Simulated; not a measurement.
# TePtSe (P3m1): a series of runs

The runs below take TePtSe through projected density of states, with PBEsol+U.

Program: an electronic-structure code. These are calculated values, not measurements. Logs are shortened: lines on timing, memory, paths and dates and some standing lists are left out, and cuts for length are marked.

## 1. The structure

It takes space group P3m1 (No. 156, trigonal). Conventional cell: a = 3.908 Å, b = 3.908 Å, c = 5.342 Å, α = 90.00°, β = 90.00°, γ = 120.00°. Around Pt (site symmetry 3m) lie 3 Se at 2.59 Å and 3 Te at 2.65 Å. Te (site symmetry 3m) has 3 Pt at 2.65 Å as nearest neighbours. Around Se (site symmetry 3m) lie 3 Pt at 2.59 Å.

The cell comes from a database or a generator and needn't be the stable form of this composition.

## 2. Projected density of states, PBEsol+U

File input.yaml:

```yaml
crystal:
  lattice:
    - [3.9076674072, 0.0, 0.0]
    - [-1.9538337036, 3.3841392442, 0.0]
    - [0.0, 0.0, 5.34241448]
  atoms:
    - { symbol: Pt, position: [0.3333333333, 0.6666666667, 0.99248566] }
    - { symbol: Te, position: [0.0, 0.0, 0.25261467] }
    - { symbol: Se, position: [0.6666666667, 0.3333333333, 0.75489867] }
hamiltonian:
  xc: pbesol
  pseudopotentials: { kind: paw }
  hubbard: { sites: [{ species: Pt, l: d, u_eff: 6.0 }] }
kpoints:
  mp_grid: { grid: [8, 8, 5] }
scf:
  occupations: { method: fermi_dirac, width: 0.05 }
  n_extra_bands: 7
output:
  forces: true
  stress: true
  eigenvalues: true
  dos: { projected: true, de: 0.05, nscf_kmesh: { grid: [12, 12, 8] } }
  write_density: true
  write_potential: true
  elf: true
  volumetric_format: npy
```

Potentials or basis: built-in PAW.

Started as:

```console
dft run input.yaml --threads 2 --pin off --max-ram 5632MiB --backend cpu --events-out ev --progress --plain --runs-dir out
```

Standard output:

```text
Warning: RAYON_NUM_THREADS=2 ignored (pool sized by the plan → 2); use --threads N
Pt: projections on atomic orbitals take those of the free atom [Kr 4d10 4f14] 5s2 5p6 5d9 6s1, of charge +0.00 (hamiltonian.pseudopotentials.projection_atoms); the dataset's partial waves leave at most 9.1e-5 of an orbital's norm unspanned inside its sphere
Te: projections on atomic orbitals take those of the free atom [Kr] 4d10 5s2 5p4, of charge +0.00 (hamiltonian.pseudopotentials.projection_atoms); the dataset's partial waves leave at most 7.8e-6 of an orbital's norm unspanned inside its sphere
Se: projections on atomic orbitals take those of the free atom [Ar] 3d10 4s2 4p4, of charge +0.00 (hamiltonian.pseudopotentials.projection_atoms); the dataset's partial waves leave at most 2.3e-6 of an orbital's norm unspanned inside its sphere
scf.n_extra_bands = 7 over 25 filled bands (N_el = 50.0): the run solves 32 bands
Engine: dft, x86_64-unknown-linux-gnu
Pseudopotentials: kind: paw
Pseudopotential: Pt, paw, valence charge 18, recommended cutoff 420 eV (normal), Pt.paw
Pseudopotential: Te, paw, valence charge 16, recommended cutoff 420 eV (normal), Te.paw
Pseudopotential: Se, paw, valence charge 16, recommended cutoff 420 eV (normal), Se.paw
Functional definition: PBEsol
  exchange = pbesol_x
  correlation = pbesol_c
Crystal: 3 atoms, lattice volume = 70.649 Å³
Basis set: ecut = 420 eV, 1397 PW (Γ), exchange–correlation on 54×54×72 points (8 copies of the dense FFT grid, shifted against one another)
Bands: 32, of which v1, the nominal top of the filled ones, is band 25 counted from 1 (24 counted from 0)
Symmetry: 6 space group operations
Space group: P3m1 (ITA 156), of the structure as read, at distance tolerance 4.1e-5 Å
k-points: 40 of 320 (time reversal used)
Non-local potential: Pt, projectors of the file, l = 0: 3, l = 1: 2, l = 2: 2, l = 3: 1
Non-local potential: Te, projectors of the file, l = 0: 2, l = 1: 2, l = 2: 2, l = 3: 2
Non-local potential: Se, projectors of the file, l = 0: 2, l = 1: 2, l = 2: 3, l = 3: 1
PAW form: soft (Blöchl's): semilocal exchange-correlation on the pseudo side does not see the compensation charge
PAW frozen core: Pt, regenerated for the run's functional, and the local potential with it (the file was generated under x = pbe(κ = 0.804, μ = 0.2195149727645171), c = pbe(β = 0.06672455060314922))
PAW frozen core: Te, regenerated for the run's functional, and the local potential with it (the file was generated under x = pbe(κ = 0.804, μ = 0.2195149727645171), c = pbe(β = 0.06672455060314922))
PAW frozen core: Se, regenerated for the run's functional, and the local potential with it (the file was generated under x = pbe(κ = 0.804, μ = 0.2195149727645171), c = pbe(β = 0.06672455060314922))
PAW one-centre angular grid: Pt, 590 points (default); XC on 64 Gauss nodes
PAW one-centre angular grid: Te, 590 points (default); XC on 64 Gauss nodes
PAW one-centre angular grid: Se, 590 points (default); XC on 64 Gauss nodes
Initial density: superposition of atomic densities (chi_scale 0.1, normalization cell, long waves of neutral atoms under a Hubbard term (reshape's long-wave potential 0.04 eV rms, cloud 2.58 Å wide))
Initial wavefunctions: pseudopotential atomic-orbital guess
Functional: x = pbesol(κ = 0.804, μ = 0.12345679012345678), c = pbesol(β = 0.046)
SCF iter   1: F=—  HF=-24708.567354 eV  |F-HF|=—  |Δ(HF+E_count)|=         —  Δρ=4.38e-2  dr2=2.74e0  ethr=3.10e-3  ⟨swp⟩=6.6  Hψ=5562  notcnv=0  defer=3
preconditioner: auto → LDOS  [insulator: Δε(μ)=0.194 eV  Ē_g=11.137 eV  σ=0.050 eV  W_gap=0.70  n_scr=22 (ndim 8)  ℏωp=20.7 eV  f_vac=0.016  D(μ)=0.77/eV (n_scr^D=2)  ε∞_Penn≈4.5  β→1.0]
SCF iter   2: F=—  HF=-24708.456114 eV  |F-HF|=—  |Δ(HF+E_count)|=   1.11e-1  Δρ=2.24e-2  dr2=9.73e-1  ethr=3.10e-3  ⟨swp⟩=3.0  Hψ=3116  notcnv=0  defer=54
SCF iter   3: F=—  HF=-24708.191192 eV  |F-HF|=—  |Δ(HF+E_count)|=   2.65e-1  Δρ=7.49e-3  dr2=3.24e-2  ethr=1.95e-3  ⟨swp⟩=3.0  Hψ=2452  notcnv=0  defer=54
SCF iter   4: F=—  HF=-24708.180576 eV  |F-HF|=—  |Δ(HF+E_count)|=   1.06e-2  Δρ=1.88e-3  dr2=8.31e-4  ethr=6.49e-5  ⟨swp⟩=2.1  Hψ=2387  notcnv=0  defer=53
SCF iter   5: F=—  HF=-24708.179436 eV  |F-HF|=—  |Δ(HF+E_count)|=   1.14e-3  Δρ=5.12e-4  dr2=1.13e-4  ethr=1.66e-6  ⟨swp⟩=2.0  Hψ=2124  notcnv=0  defer=53
SCF iter   6: F=—  HF=-24708.179445 eV  |F-HF|=—  |Δ(HF+E_count)|=   8.58e-6  Δρ=1.43e-4  dr2=1.08e-5  ethr=2.26e-7  ⟨swp⟩=2.0  Hψ=2186  notcnv=0  defer=53
SCF iter   7: F=—  HF=-24708.179441 eV  |F-HF|=—  |Δ(HF+E_count)|=   3.74e-6  Δρ=4.97e-5  dr2=2.00e-6  ethr=2.15e-8  ⟨swp⟩=2.0  Hψ=2095  notcnv=0  defer=53
SCF iter   8: F=—  HF=-24708.179441 eV  |F-HF|=—  |Δ(HF+E_count)|=   2.79e-7  Δρ=1.55e-5  dr2=1.32e-7  ethr=4.00e-9  ⟨swp⟩=2.0  Hψ=1578  notcnv=0  defer=53
SCF iter   9: F=-24708.179441 eV  HF=-24708.179441 eV  |F-HF|=8.69e-9  |Δ(HF+E_count)|=   5.49e-8  Δρ=3.92e-6  dr2=1.10e-8  ethr=2.00e-10  ⟨swp⟩=14.8  Hψ=9237  notcnv=0
SCF 1 converged in 9 iterations: F = -24708.179441 eV  dr2 = 1.10e-8
NSCF: frozen V_eff on 131 k-points
SCF converged after 9 iterations
Free energy (F): -24708.179441 eV
Harris-Foulkes:  -24708.179441 eV  (|F-HF|=8.69e-9)
Internal energy: -24708.171579 eV  (E = F + TS)
E sigma→0 (E₀):  -24708.175510 eV
Entropy (-TS):   -0.007861 eV (-2.620 meV/atom)
Fermi energy:    12.132964 eV
--- Per-component energies (eV) ---
  E_band       = -889.351800
  E_kinetic    = 939.813663
  E_local      = -5937.056583  (includes V_loc(G=0)·N_el)
  E_nonlocal   = -695.303099
  E_hartree    = 2893.830485
  E_xc         = -487.163488
  E_vxc        = -504.872135  (∫ρ·V_xc dr)
  E_hubbard    = 2.308690  (on-site DFT+U / exact-exchange correction)
  E_vhub       = -22.535574  (the Hubbard potential's part of the band-sum identity)
  E_paw        = -15771.058873  (= ΣΔE_a)
  E_vpaw       = -457.065879  (= ΣTr[D̂ρ^β])
  E_aug_tail   = -0.000587  (compensation charges beyond the density's cutoff)
  E_ewald      = -5655.212035
  E_core_change = 1.670247  (= ΣΔE_core)
  E_smearing   = -0.007861  (= −TS)
  E_closure    = 0.000000  (closes the sum)
  Σ components = -24708.179441   (vs F -24708.179441, Δ=0.00e0)
--- Forces (eV/Å), atoms counted from 1 ---
  atom   1  Pt    -0.00000000     0.00000000    -0.09325178
  atom   2  Te    -0.00000000    -0.00000000     0.11040009
  atom   3  Se     0.00000000     0.00000000    -0.01711981
  max |Σ_I F_I| component: 2.85e-5 eV/Å
--- Stress (GPa, compression-positive) ---
       -1.423321       0.000000       0.000000
       -0.000000      -1.423321      -0.000000
        0.000000      -0.000000      -3.415416
  P = ⅓ Tr σ = -2.0874 GPa (-20.874 kbar)
--- Band table (eV; the first three rows and the last of 40) ---
  k-point 0: bands = ["-85.6971", "-39.9754", "-39.9754", "-39.8981", "-36.1361", "-36.1324", "-36.1324", "-36.1176", "-36.1176", "-25.3163", "-25.3163", "-25.3087", "-25.3087", "-25.3077", "-2.2708", "0.6010", "4.8329", "5.5628", "5.5628", "6.8252", "6.8252", "8.6768", "11.6264", "11.6264", "13.0181", "13.5745", "13.5745", "15.4302", "16.7694", "19.0585", "19.0585", "22.1565"]
  k-point 1: bands = ["-85.6971", "-39.9754", "-39.9754", "-39.8981", "-36.1361", "-36.1324", "-36.1324", "-36.1176", "-36.1176", "-25.3163", "-25.3163", "-25.3087", "-25.3087", "-25.3077", "-2.1528", "0.2733", "5.2050", "5.5772", "5.5772", "6.8135", "6.8135", "8.8321", "11.4588", "11.4588", "12.1444", "13.8613", "13.8613", "15.8872", "17.3752", "18.9061", "18.9061", "21.7255"]
  k-point 2: bands = ["-85.6971", "-39.9754", "-39.9754", "-39.8981", "-36.1361", "-36.1324", "-36.1324", "-36.1176", "-36.1176", "-25.3162", "-25.3162", "-25.3087", "-25.3087", "-25.3077", "-1.8988", "-0.2636", "5.6010", "5.6010", "5.7708", "6.7947", "6.7947", "9.3632", "10.7539", "11.2384", "11.2384", "14.3137", "14.3137", "16.6642", "18.2329", "18.5874", "18.5874", "20.5218"]
  k-point 39: bands = ["-85.6970", "-39.9799", "-39.9786", "-39.8978", "-36.1361", "-36.1325", "-36.1320", "-36.1178", "-36.1174", "-25.3148", "-25.3135", "-25.3081", "-25.3065", "-25.3043", "-1.1000", "0.4384", "5.1951", "5.6845", "6.5312", "6.9828", "7.1794", "7.6476", "8.3465", "9.0120", "9.5508", "13.4456", "14.2294", "17.4651", "18.9309", "19.3087", "19.9916", "21.0854"]
Occupation matrices written to <dir>
```

Run time: 36 s. Hardware: 2 threads of Intel Xeon at 2.50GHz (Skylake/Cascade Lake), shared host; peak memory 0.61 GiB.

Results:

* Free energy: -24708.1794 eV
* Pressure: -2.1 GPa
* Largest force: 0.110 eV/Å
* Band gap on the k mesh: none (metal or under the smearing width)
* Density of states at the Fermi level: 0.79 states/eV per cell

Forces in eV/Å, atoms in the order of the input:
```
Pt   0.000  0.000 -0.093
Te   0.000  0.000  0.110
Se   0.000  0.000 -0.017
```

States per cell in windows of 1 eV (zero at the Fermi level; states under -8 eV left out):
| from (eV) | total | Pt 5d | Se 4p | Te 5p | Pt 6s | Te 5s | Se 4s |
| --- | --- | --- | --- | --- | --- | --- | --- |
| -8.0 | 0.55 | 0.30 | 0.09 | 0.11 | 0.03 | 0.01 | 0.00 |
| -7.0 | 3.63 | 2.46 | 0.51 | 0.52 | 0.06 | 0.03 | 0.02 |
| -6.0 | 4.81 | 3.64 | 0.47 | 0.47 | 0.11 | 0.04 | 0.04 |
| -5.0 | 2.24 | 1.23 | 0.39 | 0.31 | 0.19 | 0.07 | 0.04 |
| -4.0 | 1.71 | 0.49 | 0.49 | 0.49 | 0.10 | 0.07 | 0.04 |
| -3.0 | 2.13 | 0.33 | 0.90 | 0.79 | 0.02 | 0.03 | 0.02 |
| -2.0 | 1.93 | 0.20 | 0.90 | 0.71 | 0.01 | 0.03 | 0.02 |
| -1.0 | 0.93 | 0.09 | 0.44 | 0.35 | 0.00 | 0.01 | 0.01 |
| 0.0 | 1.49 | 0.33 | 0.44 | 0.58 | 0.02 | 0.03 | 0.03 |
| 1.0 | 2.39 | 0.46 | 0.77 | 1.02 | 0.02 | 0.02 | 0.01 |
| 2.0 | 0.19 | 0.04 | 0.06 | 0.08 | 0.00 | 0.00 | 0.00 |
| 3.0 | 0.15 | 0.00 | 0.02 | 0.02 | 0.06 | 0.00 | 0.00 |
| 4.0 | 1.63 | 0.03 | 0.20 | 0.20 | 0.53 | 0.02 | 0.02 |
| 5.0 | 1.30 | 0.01 | 0.06 | 0.07 | 0.21 | 0.02 | 0.01 |
| 6.0 | 1.39 | 0.01 | 0.02 | 0.03 | 0.07 | 0.01 | 0.00 |
| 7.0 | 2.37 | 0.01 | 0.03 | 0.03 | 0.06 | 0.00 | 0.00 |

Eigenvalues of the final occupation matrices:
| site | spin | trace | eigenvalues |
| --- | --- | --- | --- |
| site 1 | 1 | 4.53 | 0.79 0.79 0.98 0.98 0.98 |

Caveat: U without spin polarisation on a metal has little footing; the PAW data sets come from PBE, with cores solved anew for the run's functional, which leaves a small shift of forces and pressure. The run has no spin-orbit coupling, so splittings on Pt, Te are missing.

## 3. Projected density of states, PBEsol+U

Edit input.yaml of step 2 so:

```diff
@@ -12,3 +12,3 @@
   pseudopotentials: { kind: paw }
-  hubbard: { sites: [{ species: Pt, l: d, u_eff: 6.0 }] }
+  hubbard: { sites: [{ species: Pt, l: d, u_eff: 8.0 }] }
 kpoints:
@@ -23,5 +23 @@
   dos: { projected: true, de: 0.05, nscf_kmesh: { grid: [12, 12, 8] } }
-  write_density: true
-  write_potential: true
-  elf: true
-  volumetric_format: npy
```

Potentials or basis: built-in PAW.

Started as:

```console
dft run input.yaml --threads 2 --pin off --max-ram 5632MiB --backend cpu --events-out ev --progress --plain --runs-dir out
```

Standard output:

```text
Warning: RAYON_NUM_THREADS=2 ignored (pool sized by the plan → 2); use --threads N
Pt: projections on atomic orbitals take those of the free atom [Kr 4d10 4f14] 5s2 5p6 5d9 6s1, of charge +0.00 (hamiltonian.pseudopotentials.projection_atoms); the dataset's partial waves leave at most 9.1e-5 of an orbital's norm unspanned inside its sphere
Te: projections on atomic orbitals take those of the free atom [Kr] 4d10 5s2 5p4, of charge +0.00 (hamiltonian.pseudopotentials.projection_atoms); the dataset's partial waves leave at most 7.8e-6 of an orbital's norm unspanned inside its sphere
[... 78 lines left out ...]
  k-point 1: bands = ["-85.2945", "-39.5990", "-39.5990", "-39.5228", "-36.2177", "-36.2125", "-36.2125", "-36.1935", "-36.1935", "-25.4089", "-25.4089", "-25.4049", "-25.4029", "-25.4029", "-2.1835", "0.2254", "4.7192", "5.0737", "5.0737", "6.2412", "6.2412", "8.6049", "11.4263", "11.4263", "12.1010", "13.7516", "13.7516", "15.8896", "17.3832", "18.9316", "18.9316", "21.7346"]
  k-point 2: bands = ["-85.2945", "-39.5990", "-39.5990", "-39.5228", "-36.2177", "-36.2125", "-36.2125", "-36.1935", "-36.1935", "-25.4089", "-25.4089", "-25.4049", "-25.4029", "-25.4029", "-1.9305", "-0.3119", "5.0930", "5.0930", "5.1869", "6.2241", "6.2241", "9.2614", "10.6887", "11.2050", "11.2050", "14.2084", "14.2084", "16.6764", "18.2468", "18.6195", "18.6195", "20.5154"]
  k-point 39: bands = ["-85.2945", "-39.6035", "-39.6022", "-39.5224", "-36.2177", "-36.2126", "-36.2120", "-36.1937", "-36.1932", "-25.4079", "-25.4073", "-25.4024", "-25.4004", "-25.3992", "-1.1961", "0.3171", "4.7293", "5.2137", "6.0145", "6.7378", "6.8188", "7.3646", "8.2126", "8.8190", "9.4411", "13.3488", "14.1368", "17.4851", "18.9253", "19.2905", "19.9770", "21.0933"]
Occupation matrices written to <dir>
```

Run time: 33 s. Hardware: 2 threads of Intel Xeon at 2.50GHz (Skylake/Cascade Lake), shared host; peak memory 0.58 GiB.

What came out:

```yaml
Free_energy: -24707.4337 eV
Pressure: -1.8 GPa
Largest_force: 0.161 eV/Å
Band_gap_on_the_k_mesh: none (metal or under the smearing width)
Density_of_states_at_the_Fermi_level: 0.83 states/eV per cell
```

Forces in eV/Å, atoms in the order of the input:
```
Pt   0.000  0.000 -0.079
Te   0.000  0.000  0.161
Se   0.000  0.000 -0.082
```

Levels at points of the mesh, in eV from the Fermi level:
| k point | band 21 | band 22 | band 23 | band 24 | band 25 | band 26 | band 27 | band 28 | band 29 | band 30 |
| --- | --- | --- | --- | --- | --- | --- | --- | --- | --- | --- |
| (0.00, 0.00, 0.00) | -5.77 | -3.62 | -0.42 | -0.42 | 0.95 | 1.44 | 1.44 | 3.41 | 4.75 | 7.06 |
| (0.00, -0.50, 0.00) | -5.06 | -3.59 | -3.37 | -3.08 | -2.83 | 0.42 | 2.30 | 4.52 | 5.85 | 6.57 |

States per cell in windows of 1 eV (zero at the Fermi level; states under -8 eV left out):
```csv
from (eV),total,Pt 5d,Se 4p,Te 5p,Pt 6s,Te 5s,Se 4s
-8.0,1.99,1.41,0.23,0.27,0.03,0.01,0.01
-7.0,4.53,3.66,0.38,0.39,0.05,0.02,0.01
-6.0,3.47,2.40,0.41,0.39,0.14,0.05,0.05
-5.0,1.48,0.50,0.37,0.31,0.17,0.07,0.04
-4.0,1.62,0.34,0.54,0.52,0.09,0.06,0.04
-3.0,2.06,0.24,0.91,0.79,0.02,0.03,0.02
-2.0,1.88,0.16,0.91,0.70,0.01,0.03,0.02
-1.0,0.96,0.09,0.45,0.37,0.00,0.01,0.01
0.0,1.55,0.31,0.48,0.63,0.02,0.03,0.03
1.0,2.35,0.42,0.78,1.03,0.02,0.02,0.01
2.0,0.12,0.02,0.04,0.05,0.00,0.00,0.00
3.0,0.10,0.00,0.01,0.01,0.04,0.00,0.00
4.0,1.57,0.02,0.18,0.19,0.52,0.02,0.02
5.0,1.31,0.01,0.07,0.08,0.24,0.02,0.01
6.0,1.38,0.01,0.02,0.03,0.08,0.01,0.00
7.0,2.36,0.01,0.03,0.03,0.07,0.00,0.00
```

Eigenvalues of the final occupation matrices:
```
  site  spin  trace               eigenvalues
site 1     1   4.56  0.81 0.81 0.98 0.98 0.98
```

Caveat: U without spin polarisation on a metal has little footing; the PAW data sets come from PBE, with cores solved anew for the run's functional, which leaves a small shift of forces and pressure. The run has no spin-orbit coupling, so splittings on Pt, Te are missing.
